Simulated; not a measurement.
# TiSe2 (P-3m1): further runs

Runs on TiSe2. Level: PBEsol. Tasks: single point, equation of state.

The COD entry that gives the cell may itself be a prediction, so a difference from it is no test against experiment.

Everything below comes from runs of the program. Logs are shortened: lines on timing, memory, paths and dates and some standing lists are left out, and cuts for length are marked.

### Step 1. Starting point

It takes space group P-3m1 (No. 164, trigonal). Conventional cell: a = 3.536 Å, b = 3.536 Å, c = 6.004 Å, α = 90.00°, β = 90.00°, γ = 120.00°. Se (site symmetry 3m) has 3 Ti at 2.55 Å as nearest neighbours. Around Ti (site symmetry -3m) lie 6 Se at 2.55 Å.

### Step 2. Single point, PBEsol, 20.37 Å³/atom (volume scaled by 0.94)

Input file input.yaml:

```yaml
crystal:
  lattice:
    - [3.4638164804, 0.0, 0.0]
    - [-1.7319082402, 2.9997530661, 0.0]
    - [0.0, 0.0, 5.8814349967]
  atoms:
    - { symbol: Se, position: [0.6666666667, 0.3333333333, 0.7448] }
    - { symbol: Se, position: [0.3333333333, 0.6666666667, 0.2552] }
    - { symbol: Ti, position: [0.0, 0.0, 0.0] }
kpoints:
  mp_grid: { grid: [9, 9, 5] }
scf:
  occupations: { method: fermi_dirac, width: 0.05 }
hamiltonian:
  xc: pbesol
  pseudopotentials: { kind: all_electron, lapw: { basis_error: 0.002 } }
output:
  forces: true
  stress: true
  eigenvalues: true
```

Potentials or basis: all-electron LAPW, scalar-relativistic.

The run is started by

```sh
$ dft run input.yaml --threads 2 --pin off --max-ram 6144MiB --backend cpu --events-out ev --progress --plain --runs-dir out
```

Log:

```text
Warning: RAYON_NUM_THREADS=2 ignored (pool sized by the plan → 2); use --threads N
LAPW: plane waves up to 8.271 Å⁻¹, error target 2.0e-3 eV per atom; small_component_spin mean_spin; Ti in spheres of 1.255 Å, 12 of its electrons in bands, Dirac shells []; Se in spheres of 1.246 Å, 24 of its electrons in bands, Dirac shells [] (how accurate: hamiltonian.pseudopotentials.lapw.basis_error, Limitations)
Engine: dft, x86_64-unknown-linux-gnu
Pseudopotentials: kind: all_electron
Pseudopotential: Se, LAPW, valence charge 24, lapw/all_electron/scalar/gaussian/Se, Koelling and Harmon's equation, gaussian nucleus
Pseudopotential: Ti, LAPW, valence charge 12, lapw/all_electron/scalar/gaussian/Ti, Koelling and Harmon's equation, gaussian nucleus
Functional definition: PBEsol
  exchange = pbesol_x
  correlation = pbesol_c
Crystal: 3 atoms, lattice volume = 61.112 Å³
Basis set: ecut = 260.6152169726807 eV, 585 PW (Γ), exchange–correlation at level 2
Bands: 36, of which v1, the nominal top of the filled ones, is band 30 counted from 1 (29 counted from 0)
Symmetry: 12 space group operations
Space group: P-3m1 (ITA 164), of the structure as read, at distance tolerance 3.9e-5 Å
k-points: 50 of 405
Non-local potential: Se, projectors of the file, none
Non-local potential: Ti, projectors of the file, none
Initial density: superposition of atomic densities (chi_scale 0.1, normalization cell, long waves kept (reshape's long-wave potential 0.09 eV rms))
Initial wavefunctions: plane waves of lowest kinetic energy (no species holds an atomic orbital)
Functional: x = pbesol(κ = 0.804, μ = 0.12345679012345678), c = pbesol(β = 0.046)
iter 1 solved again at ethr=1.65e-3 eV; its pass at ethr=1.00e-1 eV (dr2=9.89e-1 eV) is discarded
SCF iter   1: F=—  HF=-155373.026087 eV  |F-HF|=—  |Δ(HF+E_count)|=         —  Δρ=3.11e-2  dr2=9.91e-1  ethr=1.65e-3  ⟨swp⟩=2.0  Hψ=11751  notcnv=0
preconditioner: auto → LDOS  [metal: Δε(μ)=0.055 eV  Ē_g=8.570 eV  σ=0.050 eV  W_gap=0.27  n_scr=22 (ndim 8)  ℏωp=19.0 eV  f_vac=0.032  D(μ)=0.70/eV (n_scr^D=2)  β→1.0]
SCF iter   2: F=—  HF=-155373.019270 eV  |F-HF|=—  |Δ(HF+E_count)|=   6.82e-3  Δρ=2.37e-2  dr2=7.81e-1  ethr=1.65e-3  ⟨swp⟩=3.1  Hψ=6309  notcnv=0
iter 3 solved again at ethr=2.77e-5 eV; its pass at ethr=1.30e-3 eV (dr2=1.66e-2 eV) is discarded
SCF iter   3: F=—  HF=-155372.611317 eV  |F-HF|=—  |Δ(HF+E_count)|=   4.08e-1  Δρ=4.60e-3  dr2=1.66e-2  ethr=2.77e-5  ⟨swp⟩=2.0  Hψ=9682  notcnv=0
SCF iter   4: F=—  HF=-155372.609745 eV  |F-HF|=—  |Δ(HF+E_count)|=         —  Δρ=2.85e-3  dr2=2.00e-2  ethr=2.76e-5  ⟨swp⟩=2.1  Hψ=5641  notcnv=0
the basis was enlarged: its passes take 30.7 KiB over the memory plan, 2 of 2 planned eigensolver slots
SCF iter   5: F=—  HF=-155372.606177 eV  |F-HF|=—  |Δ(HF+E_count)|=   3.57e-3  Δρ=3.12e-4  dr2=2.17e-5  ethr=2.76e-5  ⟨swp⟩=2.0  Hψ=5451  notcnv=0
SCF iter   6: F=—  HF=-155372.606201 eV  |F-HF|=—  |Δ(HF+E_count)|=   2.43e-5  Δρ=6.60e-5  dr2=1.13e-6  ethr=3.61e-8  ⟨swp⟩=3.0  Hψ=5739  notcnv=0
SCF iter   7: F=—  HF=-155372.606200 eV  |F-HF|=—  |Δ(HF+E_count)|=   1.42e-6  Δρ=2.20e-5  dr2=1.67e-7  ethr=1.89e-9  ⟨swp⟩=2.1  Hψ=5451  notcnv=0
SCF iter   8: F=-155372.606200 eV  HF=-155372.606200 eV  |F-HF|=3.00e-9  |Δ(HF+E_count)|=   1.12e-7  Δρ=3.17e-6  dr2=2.81e-9  ethr=2.78e-10  ⟨swp⟩=2.5  Hψ=5483  notcnv=0
SCF 1 converged in 8 iterations: F = -155372.606200 eV  dr2 = 2.81e-9
SCF converged after 8 iterations
Free energy (F): -155372.606200 eV
Harris-Foulkes:  -155372.606200 eV  (|F-HF|=3.00e-9)
Internal energy: -155372.600162 eV  (E = F + TS)
E sigma→0 (E₀):  -155372.603181 eV
Entropy (-TS):   -0.006038 eV (-2.013 meV/atom)
Fermi energy:    11.039303 eV
--- Per-component energies (eV) ---
  E_band       = -3278.217926
  E_kinetic    = 158716.007011
  E_xc         = -5823.590676
  E_electrostatic = -308265.016497  (all electrons and nuclei)
  E_smearing   = -0.006038  (= −TS)
  E_closure    = 0.000000  (closes the sum)
  E_atoms      = -155354.288798  (free atoms, spherical and without spin; not in F)
  Σ components = -155372.606200   (vs F -155372.606200, Δ=0.00e0)
  Basis errors (estimates in eV, not in F): energy 7.9e-4 per atom: plane waves 6.9e-4 (4.0e-4 summed), levels above the bands 3.7e-55, relativity 7.0e-8, radial functions 9.0e-5, core shells 1.5e-6; eigenvalues (radial functions only) 2.4e-6; not estimated: angular momenta, meshes, grids; target (lapw.basis_error) 2.0e-3; muffin-tin radii Ti 1.255 Å, Se 1.246 Å
--- Forces (eV/Å), atoms counted from 1 ---
  atom   1  Se     0.00000000     0.00000000    -0.56241449
  atom   2  Se    -0.00000000    -0.00000000     0.56241449
  atom   3  Ti    -0.00000000     0.00000000     0.00000000
  max |Σ_I F_I| component: 3.29e-31 eV/Å
--- Stress (GPa, compression-positive) ---
        2.682905       0.000000      -0.000000
       -0.000000       2.682905      -0.000000
       -0.000000      -0.000000       4.271519
  P = ⅓ Tr σ = 3.2124 GPa (32.124 kbar)
--- Band table (eV; the first three rows and the last of 50) ---
  k-point 0: bands = ["-196.2220", "-196.2220", "-135.8905", "-135.8905", "-135.8905", "-135.8905", "-135.8818", "-135.8818", "-46.1060", "-36.3344", "-36.3344", "-36.3343", "-36.3343", "-36.3254", "-36.3254", "-36.3247", "-36.3247", "-36.3210", "-36.3204", "-22.4772", "-22.4436", "-22.4436", "-3.2539", "-1.6171", "5.3342", "8.6292", "8.6292", "11.3514", "11.5490", "11.5490", "11.6757", "11.6757", "11.7185", "14.6940", "14.6940", "16.7469"]
  k-point 1: bands = ["-196.2220", "-196.2220", "-135.8905", "-135.8905", "-135.8905", "-135.8905", "-135.8818", "-135.8818", "-46.1060", "-36.3347", "-36.3347", "-36.3340", "-36.3340", "-36.3254", "-36.3254", "-36.3247", "-36.3247", "-36.3210", "-36.3205", "-22.4772", "-22.4436", "-22.4436", "-3.1478", "-1.8054", "5.7488", "8.6492", "8.6492", "10.2087", "11.5365", "11.5365", "11.5932", "11.5932", "12.2247", "14.8283", "14.8283", "16.8809"]
  k-point 2: bands = ["-196.2220", "-196.2220", "-135.8905", "-135.8905", "-135.8905", "-135.8905", "-135.8818", "-135.8818", "-46.1060", "-36.3349", "-36.3349", "-36.3338", "-36.3338", "-36.3253", "-36.3253", "-36.3247", "-36.3247", "-36.3208", "-36.3206", "-22.4773", "-22.4436", "-22.4436", "-2.8840", "-2.1932", "6.7662", "8.6829", "8.6829", "8.6936", "11.4496", "11.4496", "11.5342", "11.5342", "12.4282", "15.0436", "15.0436", "17.1963"]
  k-point 49: bands = ["-196.2220", "-196.2220", "-135.8905", "-135.8905", "-135.8905", "-135.8905", "-135.8818", "-135.8818", "-46.0948", "-36.3342", "-36.3335", "-36.3335", "-36.3319", "-36.3252", "-36.3252", "-36.3249", "-36.3246", "-36.3193", "-36.3193", "-22.5266", "-22.5266", "-22.4452", "-1.2580", "-1.2580", "6.4961", "6.4961", "6.9618", "7.8454", "8.8660", "8.8660", "12.2624", "12.4534", "12.4534", "14.6939", "14.6939", "18.4044"]
```

Wall time 3.8 s (2 threads of AMD EPYC 9R45 (Zen 5), shared host); peak memory 0.45 GiB.

Results:

```
Free energy            : -155372.6062 eV
Pressure               : 3.2 GPa
Largest force          : 0.562 eV/Å
Band gap on the k mesh : none (metal or under the smearing width)
```

Caveat: this functional lacks dispersion, which binds the layers, so the pressure and a relaxed spacing across them are unreliable.

### Step 3. Single point, PBEsol, 20.80 Å³/atom (volume scaled by 0.96)

input.yaml, as its differences from that of step 2:

```diff
@@ -2,5 +2,5 @@
   lattice:
-    - [3.4638164804, 0.0, 0.0]
-    - [-1.7319082402, 2.9997530661, 0.0]
-    - [0.0, 0.0, 5.8814349967]
+    - [3.4882103579, 0.0, 0.0]
+    - [-1.744105179, 3.0208787837, 0.0]
+    - [0.0, 0.0, 5.9228549177]
   atoms:
```

Potentials or basis: all-electron LAPW, scalar-relativistic.

The run is started by

```sh
$ dft run input.yaml --threads 2 --pin off --max-ram 6144MiB --backend cpu --events-out ev --progress --plain --runs-dir out
```

Run time: 4.1 s. Hardware: 2 threads of AMD EPYC 9R45 (Zen 5), shared host; peak memory 0.45 GiB.

It converged, with:

```
Free energy            : -155372.6239 eV
Pressure               : 1.2 GPa
Largest force          : 0.327 eV/Å
Band gap on the k mesh : none (metal or under the smearing width)
```

Caveat: this functional lacks dispersion, which binds the layers, so the pressure and a relaxed spacing across them are unreliable.

### Step 4. Single point, PBEsol, 21.24 Å³/atom (volume scaled by 0.98)

input.yaml, as its differences from that of step 3:

```diff
@@ -2,5 +2,5 @@
   lattice:
-    - [3.4882103579, 0.0, 0.0]
-    - [-1.744105179, 3.0208787837, 0.0]
-    - [0.0, 0.0, 5.9228549177]
+    - [3.5122677413, 0.0, 0.0]
+    - [-1.7561338707, 3.0417130889, 0.0]
+    - [0.0, 0.0, 5.9637034838]
   atoms:
```

The run is started by

```sh
$ dft run input.yaml --threads 2 --pin off --max-ram 6144MiB --backend cpu --events-out ev --progress --plain --runs-dir out
```

Run time: 4.1 s. Hardware: 2 threads of AMD EPYC 9R45 (Zen 5), shared host; peak memory 0.45 GiB.

It converged, with:

- Free energy: -155372.6257 eV
- Pressure: -0.7 GPa
- Largest force: 0.107 eV/Å
- Band gap on the k mesh: none (metal or under the smearing width)

Caveat: this functional lacks dispersion, which binds the layers, so the pressure and a relaxed spacing across them are unreliable.

### Step 5. Single point, PBEsol, 21.67 Å³/atom

input.yaml, as its differences from that of step 4:

```diff
@@ -2,5 +2,5 @@
   lattice:
-    - [3.5122677413, 0.0, 0.0]
-    - [-1.7561338707, 3.0417130889, 0.0]
-    - [0.0, 0.0, 5.9637034838]
+    - [3.536, 0.0, 0.0]
+    - [-1.768, 3.0622658278, 0.0]
+    - [0.0, 0.0, 6.004]
   atoms:
```

The run is started by

```sh
$ dft run input.yaml --threads 2 --pin off --max-ram 6144MiB --backend cpu --events-out ev --progress --plain --runs-dir out
```

Run time: 3.9 s. Hardware: 2 threads of AMD EPYC 9R45 (Zen 5), shared host; peak memory 0.45 GiB.

It converged, with:

```yaml
Free_energy: -155372.6134 eV
Pressure: -2.3 GPa
Largest_force: 0.096 eV/Å
Band_gap_on_the_k_mesh: none (metal or under the smearing width)
```

Caveat: this functional lacks dispersion, which binds the layers, so the pressure and a relaxed spacing across them are unreliable.

### Step 6. Single point, PBEsol, 22.10 Å³/atom (volume scaled by 1.02)

input.yaml, as its differences from that of step 5:

```diff
@@ -2,5 +2,5 @@
   lattice:
-    - [3.536, 0.0, 0.0]
-    - [-1.768, 3.0622658278, 0.0]
-    - [0.0, 0.0, 6.004]
+    - [3.559417901, 0.0, 0.0]
+    - [-1.7797089505, 3.082546325, 0.0]
+    - [0.0, 0.0, 6.0437627482]
   atoms:
```

Potentials or basis: all-electron LAPW, scalar-relativistic.

The run is started by

```sh
$ dft run input.yaml --threads 2 --pin off --max-ram 6144MiB --backend cpu --events-out ev --progress --plain --runs-dir out
```

Run time: 3.8 s. Hardware: 2 threads of AMD EPYC 9R45 (Zen 5), shared host; peak memory 0.45 GiB.

The run converged. Its results:

```
Free energy            : -155372.5883 eV
Pressure               : -3.8 GPa
Largest force          : 0.286 eV/Å
Band gap on the k mesh : none (metal or under the smearing width)
```

Caveat: this functional lacks dispersion, which binds the layers, so the pressure and a relaxed spacing across them are unreliable.

### Step 7. Single point, PBEsol, 22.54 Å³/atom (volume scaled by 1.04)

input.yaml, as its differences from that of step 6:

```diff
@@ -2,5 +2,5 @@
   lattice:
-    - [3.559417901, 0.0, 0.0]
-    - [-1.7797089505, 3.082546325, 0.0]
-    - [0.0, 0.0, 6.0437627482]
+    - [3.5825316519, 0.0, 0.0]
+    - [-1.791265826, 3.1025634204, 0.0]
+    - [0.0, 0.0, 6.0830090605]
   atoms:
```

The run is started by

```sh
$ dft run input.yaml --threads 2 --pin off --max-ram 6144MiB --backend cpu --events-out ev --progress --plain --runs-dir out
```

It took 3.9 s on 2 threads of AMD EPYC 9R45 (Zen 5), shared host; peak memory 0.45 GiB.

The run converged. Its results:

```
Free energy            : -155372.5517 eV
Pressure               : -5.1 GPa
Largest force          : 0.463 eV/Å
Band gap on the k mesh : none (metal or under the smearing width)
```

Caveat: this functional lacks dispersion, which binds the layers, so the pressure and a relaxed spacing across them are unreliable.

### Step 8. Single point, PBEsol, 22.97 Å³/atom (volume scaled by 1.06)

input.yaml, as its differences from that of step 7:

```diff
@@ -2,5 +2,5 @@
   lattice:
-    - [3.5825316519, 0.0, 0.0]
-    - [-1.791265826, 3.1025634204, 0.0]
-    - [0.0, 0.0, 6.0830090605]
+    - [3.6053509401, 0.0, 0.0]
+    - [-1.80267547, 3.1223255037, 0.0]
+    - [0.0, 0.0, 6.1217553858]
   atoms:
```

The run is started by

```sh
$ dft run input.yaml --threads 2 --pin off --max-ram 6144MiB --backend cpu --events-out ev --progress --plain --runs-dir out
```

Run time: 3.9 s. Hardware: 2 threads of AMD EPYC 9R45 (Zen 5), shared host; peak memory 0.44 GiB.

It converged, with:

| Quantity | Value |
| --- | --- |
| Free energy | -155372.5049 eV |
| Pressure | -6.4 GPa |
| Largest force | 0.627 eV/Å |
| Band gap on the k mesh | none (metal or under the smearing width) |

Caveat: this functional lacks dispersion, which binds the layers, so the pressure and a relaxed spacing across them are unreliable.

### Step 9. Equation of state, PBEsol

Potentials or basis: all-electron LAPW, scalar-relativistic.

This step only gathers the single runs of the series.

Results:

- Equilibrium volume: 21.07 Å³/atom
- Bulk modulus at fixed shape and positions: 89 GPa
- Pressure derivative of the bulk modulus: 4.3

Energy against volume, from the lowest point:
| volume (Å³/atom) | energy (meV/atom) |
| --- | --- |
| 20.371 | 6.51 |
| 20.804 | 0.62 |
| 21.237 | 0.00 |
| 21.671 | 4.10 |
| 22.104 | 12.49 |
| 22.538 | 24.66 |
| 22.971 | 40.27 |

Caveat: the cell was scaled at fixed shape and fractional positions, which overstates the stiffness of a crystal with free parameters, most of all of layers and chains; this functional lacks dispersion, which binds the layers, so the pressure and a relaxed spacing across them are unreliable.
